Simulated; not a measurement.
Set up this calculation, as the native input.

- Task: band structure
- Functional: LDA
- Potentials or basis: built-in PAW
- Cutoff: 420 eV (not typed: the program's choice for these potentials)
- k mesh: 8 × 8 × 4
- Occupations: fermi-dirac, width 0.05 eV
- Spin: no spin polarisation
- Path: [["G", "M", "K", "G", "A", "L", "H", "A"], ["L", "M"], ["K", "H"]]
- Points for each segment of the path: 14

Crystal: SnSeS.

```
CELL_PARAMETERS angstrom
3.76020 0.00000 0.00000
-1.88010 3.25643 0.00000
0.00000 0.00000 6.36403
ATOMIC_POSITIONS crystal
Sn 0.33333 0.66667 0.00765
Se 0.00000 0.00000 0.75771
S 0.66667 0.33333 0.23464
```

The cell comes from a database or a generator and needn't be the stable form of this composition.

The input as run:

input.yaml

```yaml
crystal:
  lattice:
    - [3.76020271, 0.0, 0.0]
    - [-1.880101355, 3.2564310702, 0.0]
    - [0.0, 0.0, 6.36402501]
  atoms:
    - { symbol: Sn, position: [0.3333333333, 0.6666666667, 0.00764606] }
    - { symbol: Se, position: [0.0, 0.0, 0.7577104] }
    - { symbol: S, position: [0.6666666667, 0.3333333333, 0.23464454] }
hamiltonian:
  xc: lda
  pseudopotentials: { kind: paw }
kpoints:
  mp_grid: { grid: [8, 8, 4] }
  band_path:
    path:
      - [[0.0, 0.0, 0.0], [0.5, 0.0, 0.0], [0.3333333333, 0.3333333333, 0.0], [0.0, 0.0, 0.0], [0.0, 0.0, 0.5], [0.5, 0.0, 0.5], [0.3333333333, 0.3333333333, 0.5], [0.0, 0.0, 0.5]]
      - [[0.5, 0.0, 0.5], [0.5, 0.0, 0.0]]
      - [[0.3333333333, 0.3333333333, 0.0], [0.3333333333, 0.3333333333, 0.5]]
    npoints: 14
scf:
  occupations: { method: fermi_dirac, width: 0.05 }
  n_extra_bands: 7
output:
  forces: true
  stress: true
  eigenvalues: true
  fatbands: true
  write_density: true
  write_potential: true
  elf: true
  volumetric_format: npy
```

Potentials or basis: built-in PAW.

Command:

```bash
$ dft run input.yaml --threads 2 --pin off --max-ram 5632MiB --backend cpu --events-out ev --progress --plain --runs-dir out
```

It gave:

The pressure is -2.3 GPa. The largest force is 0.083 eV/Å and the band gap on the k mesh is 0.85 eV, indirect (least direct gap 1.18 eV). The band gap along the path is 0.82 eV, indirect (least direct gap 1.18 eV).

Caveat: spin-orbit coupling is left out, which moves the levels of the heavy elements; the PAW data sets come from PBE, with cores solved anew for the run's functional, which leaves a small shift of forces and pressure.

Run time: 30 s on 2 threads of Intel(R) Xeon(R) Processor @ 2.50GHz (Skylake/Cascade Lake) (shared host), peak memory 0.45 GiB.
